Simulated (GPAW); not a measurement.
# PrS (Fm-3m) in GPAW: single point with PBE

Aim: the single point of PrS with PBE.

All numbers are computed with GPAW 26.7.0; they aren't measurements. Logs are shortened: lines on timing, memory, paths and dates and some standing lists are left out, and cuts for length are marked. The log counts tension as positive stress, the text compression.

**1. The crystal as given**

It takes space group Fm-3m (No. 225, cubic). The conventional cell has a = 5.733 Å, b = 5.733 Å, c = 5.733 Å, α = 90.00°, β = 90.00°, γ = 90.00°. Pr (site symmetry m-3m) has 6 S at 2.87 Å as nearest neighbours. S (site symmetry m-3m) has 6 Pr at 2.87 Å as nearest neighbours.

**2. Single point, PBE, collinear spin, ferromagnetic start**

run.py

```python
from ase import Atoms
from ase.dft.bandgap import bandgap
from ase.io import write
from ase.units import GPa
from gpaw import GPAW, PW

atoms = Atoms(['Pr', 'S'],
              cell=[[0.0, 2.8666, 2.8666],
                    [2.8666, 0.0, 2.8666],
                    [2.8666, 2.8666, 0.0]],
              scaled_positions=[[0.0, 0.0, 0.0],
                                [0.5, 0.5, 0.5]],
              pbc=True)
atoms.set_initial_magnetic_moments([3.5, 0.0])

calc = GPAW(mode=PW(800),
            xc='PBE',
            kpts={'size': (8, 8, 8), 'gamma': True},
            occupations={'name': 'fermi-dirac', 'width': 0.05},
            nbands=22,
            convergence={'density': 1e-05, 'energy': 1e-05},
            maxiter=150,
            txt='gpaw.txt')
atoms.calc = calc
energy = atoms.get_potential_energy()
forces = atoms.get_forces()
stress = atoms.get_stress()
calc.write('gs.gpw')
write('result.traj', atoms)
print(f'Energy: {energy:.6f} eV')
print('Forces (eV/A):')
print(forces.round(4))
print('Stress (GPa):', (stress / GPa).round(3))
print('Moments:', calc.get_magnetic_moments().round(3))
print('Fermi level:', round(calc.get_fermi_level(), 4), 'eV')
print(f'Gap: {bandgap(calc)[0]:.4f} eV, direct: {bandgap(calc, direct=True)[0]:.4f} eV')
```

Potentials or basis: GPAW PAW data sets (gpaw-data 1.2.1), pw.

Started as:

```
> OMP_NUM_THREADS=1 python run.py
```

gpaw.txt:

```text
__  _  _
 | _ |_)|_||  |
 |__||  | ||/\| - 26.7.0

Input parameters:
  mode=PW(ecut=800.0),
  convergence={'density': 1e-05, 'energy': 1e-05},
  kpts=MonkhorstPack(size=(8, 8, 8), gamma=True),
  maxiter=150,
  nbands=22,
  occupations=Occupations(name='fermi-dirac', width=0.05),
  xc=XC(name='PBE')

Diagonalizing LCAO Hamiltonian
Converting LCAO to pw mode

                S

       Pr

Atoms  # Å, Bohr magnetons
|   | symbol |        x |        y |        z |    initial magnetic moments |
|---|--------|----------|----------|----------|-----------------------------|
| 0 |     Pr | 0.000000 | 0.000000 | 0.000000 | ( 0.0000,  0.0000,  3.5000) |
| 1 |      S | 2.866600 | 2.866600 | 2.866600 | ( 0.0000,  0.0000,  0.0000) |

Unit cell  # Å
| periodic |        x |        y |        z |  lengths |    angles |
|----------|----------|----------|----------|----------|-----------|
|      yes | 0.000000 | 2.866600 | 2.866600 | 4.053985 | 60.000000 |
|      yes | 2.866600 | 0.000000 | 2.866600 | 4.053985 | 60.000000 |
|      yes | 2.866600 | 2.866600 | 0.000000 | 4.053985 | 60.000000 |

Number of symmetries: 48
Symmetry operations  # r_c * U_cc + t_c -> r_c
|    | kind |            matrix            |
|----|------|------------------------------|
|  0 |  σ   |  1, 0, 0,  1, 0,-1,  1,-1, 0 |
|  1 |  C2  |  1, 0, 0,  1,-1, 0,  1, 0,-1 |
|  2 |  E   |  1, 0, 0,  0, 1, 0,  0, 0, 1 |
|  3 |  σ   |  1, 0, 0,  0, 0, 1,  0, 1, 0 |
|  4 |  C4  |  1, 0,-1,  1, 0, 0,  1,-1, 0 |
|  5 |  S6  |  1, 0,-1,  1,-1, 0,  1, 0, 0 |
|  6 |  σ   |  1, 0,-1,  0, 1,-1,  0, 0,-1 |
|  7 |  C3  |  1, 0,-1,  0, 0,-1,  0, 1,-1 |
|  8 |  S6  |  1,-1, 0,  1, 0, 0,  1, 0,-1 |
|  9 |  C4  |  1,-1, 0,  1, 0,-1,  1, 0, 0 |
| 10 |  C3  |  1,-1, 0,  0,-1, 1,  0,-1, 0 |
| 11 |  σ   |  1,-1, 0,  0,-1, 0,  0,-1, 1 |
| 12 |  σ   |  0, 1, 0,  1, 0, 0,  0, 0, 1 |
| 13 |  C4  |  0, 1, 0,  0, 1,-1, -1, 1, 0 |
| 14 |  C3  |  0, 1, 0,  0, 0, 1,  1, 0, 0 |
| 15 |  S6  |  0, 1, 0, -1, 1, 0,  0, 1,-1 |
| 16 |  C2  |  0, 1,-1,  1, 0,-1,  0, 0,-1 |
| 17 |  σ   |  0, 1,-1,  0, 1, 0, -1, 1, 0 |
| 18 |  S4  |  0, 1,-1,  0, 0,-1,  1, 0,-1 |
| 19 |  C4  |  0, 1,-1, -1, 1, 0,  0, 1, 0 |
| 20 |  C3  |  0, 0, 1,  1, 0, 0,  0, 1, 0 |
| 21 |  σ   |  0, 0, 1,  0, 1, 0,  1, 0, 0 |
| 22 |  S6  |  0, 0, 1,  0,-1, 1, -1, 0, 1 |
| 23 |  C4  |  0, 0, 1, -1, 0, 1,  0,-1, 1 |
| 24 |  S4  |  0, 0,-1,  1, 0,-1,  0, 1,-1 |
| 25 |  C3  |  0, 0,-1,  0, 1,-1,  1, 0,-1 |
| 26 |  C2  |  0, 0,-1,  0,-1, 0, -1, 0, 0 |
| 27 |  S6  |  0, 0,-1, -1, 0, 0,  0,-1, 0 |
| 28 |  S4  |  0,-1, 1,  1,-1, 0,  0,-1, 0 |
| 29 |  C4  |  0,-1, 1,  0, 0, 1, -1, 0, 1 |
| 30 |  C2  |  0,-1, 1,  0,-1, 0,  1,-1, 0 |
| 31 |  σ   |  0,-1, 1, -1, 0, 1,  0, 0, 1 |
| 32 |  C3  |  0,-1, 0,  1,-1, 0,  0,-1, 1 |
| 33 |  S6  |  0,-1, 0,  0, 0,-1, -1, 0, 0 |
| 34 |  S4  |  0,-1, 0,  0,-1, 1,  1,-1, 0 |
| 35 |  C2  |  0,-1, 0, -1, 0, 0,  0, 0,-1 |
| 36 |  C2  | -1, 1, 0,  0, 1, 0,  0, 1,-1 |
| 37 |  S6  | -1, 1, 0,  0, 1,-1,  0, 1, 0 |
| 38 |  S4  | -1, 1, 0, -1, 0, 1, -1, 0, 0 |
| 39 |  C3  | -1, 1, 0, -1, 0, 0, -1, 0, 1 |
| 40 |  S6  | -1, 0, 1,  0, 0, 1,  0,-1, 1 |
| 41 |  C2  | -1, 0, 1,  0,-1, 1,  0, 0, 1 |
| 42 |  C3  | -1, 0, 1, -1, 1, 0, -1, 0, 0 |
| 43 |  S4  | -1, 0, 1, -1, 0, 0, -1, 1, 0 |
| 44 |  C2  | -1, 0, 0,  0, 0,-1,  0,-1, 0 |
| 45 |  i   | -1, 0, 0,  0,-1, 0,  0, 0,-1 |
| 46 |  σ   | -1, 0, 0, -1, 1, 0, -1, 0, 1 |
| 47 |  C2  | -1, 0, 0, -1, 0, 1, -1, 1, 0 |

BZ-sampling:
  Number of BZ points: 512
  Number of IBZ points: 29

  Monkhorst-Pack size: [8, 8, 8]
  Monkhorst-Pack shift: [0.0625, 0.0625, 0.0625]

K-points  # in reciprocal-cell coordinates
|     |                                coordinates |     weight |
|-----|--------------------------------------------|------------|
|   0 | (  0.00000000,   0.00000000,   0.00000000) | 0.00195312 |
|   1 | (  0.12500000,   0.12500000,   0.00000000) | 0.01171875 |
|   2 | (  0.12500000,   0.12500000,   0.12500000) | 0.01562500 |
|   3 | (  0.25000000,   0.12500000,   0.12500000) | 0.02343750 |
|   4 | (  0.25000000,   0.25000000,   0.00000000) | 0.01171875 |
|   5 | (  0.25000000,   0.25000000,   0.12500000) | 0.04687500 |
|   6 | (  0.25000000,   0.25000000,   0.25000000) | 0.01562500 |
|   7 | (  0.37500000,   0.25000000,  -0.37500000) | 0.04687500 |
|   8 | (  0.37500000,   0.25000000,   0.12500000) | 0.04687500 |
|   9 | (  0.37500000,   0.25000000,   0.25000000) | 0.04687500 |
| ... |                                            |            |
|  28 | (  0.50000000,   0.50000000,   0.50000000) | 0.00781250 |

Plane wave coefficients: 2452
Cutoff: 800.0 eV

Spin-components: 2 (collinear spins)
Bands:           22
Projectors:      13
Spin-degeneracy: 1
Datatype:        complex128

Parallelization:
  kpt:    1
  domain: 1
  band:   1

Density:
  Valence electrons: 19.0
  Components: 2
  Grid points: [27 27 27]
  Charge: 0.0  # |e|

Potential:
  Grid points: [27 27 27]

species:
  Pr:
    name:    Praseodymium
    Z:       59.0
    valence: 13
    core:    46
    charge:  0.0  # [|e|]
    compensation charges:
      type: gauss
      rc: 0.35  # [Å]
      lmax: 2
    cutoffs:
      filter: 1.17  # [Å]
      core: 2.12  # [Å]
    projectors
    | kind |    occ | energy [eV] | rcut [Å] |
    |------|--------|-------------|----------|
    |   5s |  2.000 |     -39.028 |    1.164 |
    |   6s |  2.000 |      -3.462 |    1.164 |
    |   5p |  6.000 |     -21.474 |    1.164 |
    |   6p |  0.000 |      -1.245 |    1.164 |
    |   5d |  0.000 |      -2.024 |    1.164 |
    |   4f |  3.000 |      -1.247 |    1.164 |
    |    d |        |      25.188 |    1.164 |
    |    f |        |      25.964 |    1.164 |

    Using partial waves for Pr as LCAO basis

  S:
    name:    Sulfur
    Z:       16.0
    valence: 6
    core:    10
    charge:  0.0  # [|e|]
    compensation charges:
      type: gauss
      rc: 0.24  # [Å]
      lmax: 2
    cutoffs:
      filter: 1.77  # [Å]
      core: 1.66  # [Å]
    projectors
    | kind |    occ | energy [eV] | rcut [Å] |
    |------|--------|-------------|----------|
    |   3s |  2.000 |     -17.254 |    0.974 |
    |   3p |  4.000 |      -7.008 |    0.979 |
    |    s |        |       9.957 |    0.974 |
    |    p |        |      20.203 |    0.979 |
    |    d |        |       0.000 |    0.900 |

    Using partial waves for S as LCAO basis

Reference energy: -262217.167087  # eV

eigensolver:
  PPCG
  Converge bands: occupied
  niter=2

density mixing:
  MSR1-Mixer
  Pratt-step length: 0.05
  Maximum mixing coefficient: 0.75
  Old densities: 10
  SVD Regularization: 0.005
  Good broyden scale: 1.0
  Trust region scale: 1.0
  Backstep threshold: 4.0
  History deletion threshold: 6.0
  Fourier metric: weight=20.0, sigma=0.015

occupation numbers:
  Fermi-Dirac:
    width: 0.0500  # eV

poisson solver:
  ecut: 6400.0  # eV

xc functional:
  name: PBE with 2 nearest neighbor stencil

convergence criteria:
- Maximum integral of absolute [dens]ity change: 1e-05 electrons / valence electron
- Maximum [total energy] change in last 3 cyles: 1e-05 eV / valence electron
- Maximum integral of absolute [eigenst]ate change: 4e-08 eV^2 / valence electron
maximum number of iterations: 150

SCF iterations
|iter     | |      energy | eigst |  dens |  magmom |
|---------|-|-------------|-------|-------|---------|
|iter:   1| |  -29.980492 | +0.25 |       |  +3.4764|
|iter:   2| |  -23.789045 | -1.22 | -0.34 |  +3.3203|
|iter:   3| |  -78.838405 | +1.17 | -0.39 |  +1.2376|
|iter:   4| |  -13.751894 | +0.25 | +0.00 |  +1.9798|
|iter:   5| |  -13.889526 | -0.88 | -0.88 |  +2.2849|
|iter:   6| |  -13.643383 | -1.04 | -0.98 |  +1.9650|
|iter:   7| |  -13.441100 | -1.55 | -0.97 |  +2.2085|
|iter:   8| |  -13.419057 | -3.34 | -1.64 |  +2.2427|
|iter:   9| |  -13.416924 | -3.67 | -1.77 |  +2.3335|
|iter:  10| |  -13.414961 | -3.99 | -2.01 |  +2.3823|
|iter:  11| |  -13.417375 | -3.79 | -2.02 |  +2.4704|
|iter:  12| |  -13.416362 | -4.45 | -2.37 |  +2.4976|
|iter:  13| |  -13.416543 | -5.20 | -2.68 |  +2.5166|
|iter:  14| |  -13.416528c| -6.72 | -3.51 |  +2.5162|
|iter:  15| |  -13.416540c| -6.59 | -3.78 |  +2.5182|
|iter:  16| |  -13.416539c| -7.63c| -4.75 |  +2.5184|
|iter:  17| |  -13.416540c| -8.19c| -5.11c|  +2.5185|

Converged in 17 steps
Energy contributions relative to reference atoms: (reference = -262217.167087)

Energy contributions:
  Kinetic:         -38.209982
  Coulomb:          29.155105
  Zero:              2.088404
  External:          0.000000
  Xc:               -6.390797
  Entropy:          -0.118540
  Spinorbit:         0.000000
  ----------------------------
  Free energy:     -13.475810
  Extrapolated:    -13.416540

dipole moment: (-35.870929, -35.870929, -35.870929)  # |e|*Ang

Total magnetic moment: (0.000000, 0.000000, 2.518470)

Local magnetic moments
|        x |        y |         z |
|----------|----------|-----------|
| 0.000000 | 0.000000 |  2.132151 |  # Pr   0
| 0.000000 | 0.000000 | -0.042259 |  # S    1

Fermi level: 10.485
Eigenvalues  # (at kpt = [0.000, 0.000, 0.000])
| band index |      eig [eV] | occ [0-1] |      eig [eV] | occ [0-1] |
|------------|---------------|-----------|---------------|-----------|
|          0 |       -25.796 |     1.000 |       -24.701 |     1.000 |
|          1 |        -7.584 |     1.000 |        -6.713 |     1.000 |
|          2 |        -7.584 |     1.000 |        -6.713 |     1.000 |
|          3 |        -7.584 |     1.000 |        -6.713 |     1.000 |
|          4 |        -3.522 |     1.000 |        -3.493 |     1.000 |
|          5 |         7.278 |     1.000 |         7.398 |     1.000 |
[... 8 lines left out ...]
|         14 |        10.754 |     0.005 |        12.192 |     0.000 |
|         15 |        11.174 |     0.000 |        12.192 |     0.000 |
|        ... |               |           |               |           |
|         21 |        17.812 |     0.000 |        18.609 |     0.000 |

No gap
No difference between direct/indirect transitions

Forces  # eV/Ang
|       x |        y |        z |
|---------|----------|----------|
| 0.00000 | -0.00000 | -0.00000 |  # Pr   0
| 0.00000 |  0.00000 |  0.00000 |  # S    1

Stress tensor  # eV/Ang^3
|         x |         y |         z |
|-----------|-----------|-----------|
| -0.004312 |  0.000000 |  0.000000 |
|  0.000000 | -0.004312 |  0.000000 |
|  0.000000 |  0.000000 | -0.004312 |

# Writing to gs.gpw (mode='')
```

It took 2.2 min on 1 thread of Intel Xeon Platinum 8259CL at 2.50GHz (Skylake/Cascade Lake), shared host; peak memory 0.25 GiB.

What came out:

```yaml
Free_energy: -13.4758 eV
Pressure: 0.7 GPa
Band_gap_on_the_k_mesh: none (metal or under the smearing width)
Net_moment: 2.52 μB per cell
Site_moments: Pr +2.13; S -0.04 μB
```

Caveat: one-centre terms of the f shell are cut off; the magnetic or orbital state may not be the lowest; spin-orbit coupling is left out, which moves the levels of the heavy elements; without U or exact exchange the f levels are misplaced, which can close gaps and shift moments and volumes.
